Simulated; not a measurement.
## CdI2: input and output

The input, for the program (plane waves, PAW):

```yaml
crystal:
  lattice:
    - [4.299554, 0.0, 0.0]
    - [-2.149777, 3.723525, 0.0]
    - [0.0, 0.0, 13.862005]
  atoms:
    - { symbol: Cd, position: [0.33333, 0.66667, 0.0] }
    - { symbol: Cd, position: [0.66666, 0.33333, 0.5] }
    - { symbol: I, position: [0.33333, 0.66667, 0.375] }
    - { symbol: I, position: [0.66666, 0.33333, 0.875] }
    - { symbol: I, position: [0.0, 0.0, 0.625] }
    - { symbol: I, position: [0.0, 0.0, 0.125] }
  symmetry: { tolerance: 0.0003 }
kpoints:
  mp_grid: { grid: [7, 7, 2], shift: [0, 0, 0] }
  band_path:
    path:
      - [0.0, 0.0, 0.0]
      - [0.5, 0.0, 0.0]
      - [0.33333333, 0.33333333, 0.0]
      - [0.0, 0.0, 0.0]
      - [0.0, 0.0, 0.5]
      - [0.5, 0.0, 0.5]
      - [0.33333333, 0.33333333, 0.5]
      - [0.0, 0.0, 0.5]
    npoints: 7
magnetization:
  spin_polarized: false
scf:
  occupations: { method: fermi_dirac, width: 0.0335 }
  lower_state_search: "off"
  max_iter: 200
hamiltonian:
  pseudopotentials: { kind: paw }
  xc: pbe
basis:
  ecutwfc: 420
  fft_grid_basis: typed
output:
  forces: true
  stress: true
  eigenvalues: true
  bader: true
  populations: true
  elf: true
  write_potential: true
  volumetric_format: npy
  dos:
    e_range: [-12, 8]
    de: 0.05
    projected: { site_lists: { Cd: [Cd], I: [I] } }
checkpoint:
  read: saved_state
```

The run starts from an earlier solution of this cell. 

Output (shortened):

```
SCF iter   1: F=—  Δρ=3.96e-4  dr2=3.43e-4
SCF iter   2: F=—  Δρ=1.85e-4  dr2=8.87e-5
SCF iter   3: F=—  Δρ=6.83e-5  dr2=1.43e-5
SCF iter   4: F=—  Δρ=2.08e-5  dr2=1.39e-6
SCF iter   5: F=—  Δρ=7.07e-6  dr2=1.38e-7
SCF iter   6: F=-46564.0351 eV  Δρ=2.43e-6  dr2=1.33e-8
Free energy (F): -46564.0351 eV
Harris-Foulkes:  -46564.0351 eV  (|F-HF|=1.76e-8)
Internal energy: -46564.0351 eV  (E = F + TS)
E sigma→0 (E₀):  -46564.0351 eV
Fermi energy:    6.9023 eV
--- Forces (eV/Å), atoms counted from 1 ---
  atom   1  Cd     0.0000     0.0000    -0.0034
  atom   2  Cd     0.0000     0.0000    -0.0034
  atom   3  I      0.0000     0.0000     0.0951
  atom   4  I      0.0000     0.0000     0.0951
  atom   5  I      0.0000     0.0000    -0.0916
  atom   6  I      0.0000     0.0000    -0.0916
--- Stress (GPa, compression-positive) ---
        0.4845       0.0000       0.0000
        0.0000       0.4845       0.0000
        0.0000       0.0000       0.5651
  P = ⅓ Tr σ = 0.5113 GPa (5.113 kbar)
--- Löwdin populations: 6 sites ---
  site symbol       q [e]
     0     Cd     18.8290
     1     Cd     18.8290
     2      I     17.4684
     3      I     17.4684
     4      I     17.4682
     5      I     17.4682
  spilling = 0.0043 (of n_electrons = 108.0000)
--- Bader charges: 6 sites ---
  site symbol  charge [e]  shift [e]
     0     Cd      0.7967     0.0000
     1     Cd      0.7967     0.0000
     2      I     -0.3982     0.0000
     3      I     -0.3982     0.0000
     4      I     -0.3985     0.0000
     5      I     -0.3985     0.0000
```

Origin: a database entry at a rescaled volume.

The run behind this (6 atoms in its input) took 2.1 min of wall time on one thread (processor not recorded). The program was a development build.
